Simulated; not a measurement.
AlIr:

```
Ir Al
1.0
     2.99455    0.00000    0.00000
     0.00000    2.99455    0.00000
     0.00000    0.00000    2.99455
Ir Al
1 1
Direct
  0.50000 0.50000 0.50000
  0.00000 0.00000 0.00000
```

The cell comes from a database or a generator and needn't be the stable form of this composition.

```yaml
Program: an electronic-structure code
Task: relaxation of cell and atoms
Functional: PBEsol
Dispersion: D3(BJ)
Potentials_or_basis: built-in PAW
Cutoff: "420 eV (not typed: the program's choice for these potentials)"
k_mesh: 9 × 9 × 9
Occupations: fermi-dirac, width 0.05 eV
Spin: no spin polarisation
```

At the start: volume 13.43 Å³/atom.

**Question.** How do energy, volume and symmetry change on relaxing?

**Answer.** It ends after 5 steps and the volume is 12.99 Å³/atom (-3.3 %); space group Pm-3m (No. 221, to 0.05 Å).

Step by step:
| step | energy change (eV) | largest force (eV/Å) | volume (Å³) |
| --- | --- | --- | --- |
| 1 | 0.0000 | 0.0000 | 26.85 |
| 2 | -0.0178 | 0.0000 | 25.57 |
| 3 | -0.0231 | 0.0000 | 26.00 |
| 4 | -0.0231 | 0.0000 | 25.98 |
| 5 | -0.0228 | 0.0000 | 25.98 |

Final structure:
```xyz
2
Lattice="2.9617 0.0000 0.0000 0.0000 2.9617 0.0000 0.0000 0.0000 2.9617" Properties=species:S:1:pos:R:3 pbc="T T T"
Ir    1.4809    1.4809    1.4809
Al    0.0000    0.0000    0.0000
```

Caveat: the plane-wave basis is chosen anew once the cell has moved, so the energies of steps on either side of that aren't comparable; pairwise dispersion overbinds metals, which lowers pressure and volume; the PAW data sets come from PBE, with cores solved anew for the run's functional, which leaves a small shift of forces and pressure.

The PBEsol+D3(BJ) cell relaxation behind this (2 atoms in its input) took 2.6 s on 2 threads of Arm Neoverse V2, with a peak memory of 0.29 GiB. Launch command: `dft run input.yaml --threads 2 --pin off --max-ram 5632MiB --backend cpu --events-out ev --progress --plain --runs-dir out`. The host was shared, so the time is rough. The program was a development build.
